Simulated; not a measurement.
# Gd2CCl: the cost of one run

Method: DFT PBE, with the methods named in each step.

## 1. The structure to begin with

Symmetry: R-3m, No. 166, trigonal system. Conventional cell: a = 3.697 Å, b = 3.697 Å, c = 20.573 Å, α = 90.00°, β = 90.00°, γ = 120.00°. Gd (site symmetry 3m) is surrounded by 3 C at 2.50 Å and 3 Cl at 3.02 Å. C (site symmetry -3m) is surrounded by 6 Gd at 2.50 Å. Cl (site symmetry -3m) has 6 Gd at 3.02 Å as nearest neighbours.

Structure file:

```
Gd C Cl
1.0
     1.84853    1.06725    6.85772
    -1.84853    1.06725    6.85772
     0.00000   -2.13450    6.85772
Gd C Cl
2 1 1
Direct
  0.77051 0.77051 0.77051
  0.22949 0.22949 0.22949
  0.50000 0.50000 0.50000
  0.00000 0.00000 0.00000
```

Atoms are numbered in the order of the input: Gd1, Gd2, C3, Cl4.

## 2. Free moments, LAPW

input.yaml

```yaml
crystal:
  lattice:
    - [1.8485340378, 1.0672516243, 6.8577207822]
    - [-1.8485340378, 1.0672516243, 6.8577207822]
    - [0.0, -2.1345032486, 6.8577207822]
  atoms:
    - { symbol: Gd, position: [0.77051407, 0.77051407, 0.77051407], spin: 7.0 }
    - { symbol: Gd, position: [0.22948593, 0.22948593, 0.22948593], spin: 7.0 }
    - { symbol: C, position: [0.5, 0.5, 0.5] }
    - { symbol: Cl, position: [0.0, 0.0, 0.0] }
magnetization:
  spin_polarized: true
kpoints:
  mp_grid: { grid: [9, 9, 9] }
scf:
  occupations: { method: fermi_dirac, width: 0.1 }
hamiltonian:
  xc: pbe
  pseudopotentials: { kind: all_electron, lapw: { basis_error: 0.001 } }
output:
  forces: true
  stress: true
  eigenvalues: false
  populations: true
```

Run with:

```
> dft run input.yaml --threads 2 --pin off --max-ram 6144MiB --backend cpu --events-out ev --progress --plain --runs-dir out
```

**Question.** How long does this run take on 2 threads of Intel Xeon 6975P-C (Granite Rapids), shared host, and how much memory does it need?

About 77 s, with a peak of 1.5 GiB.
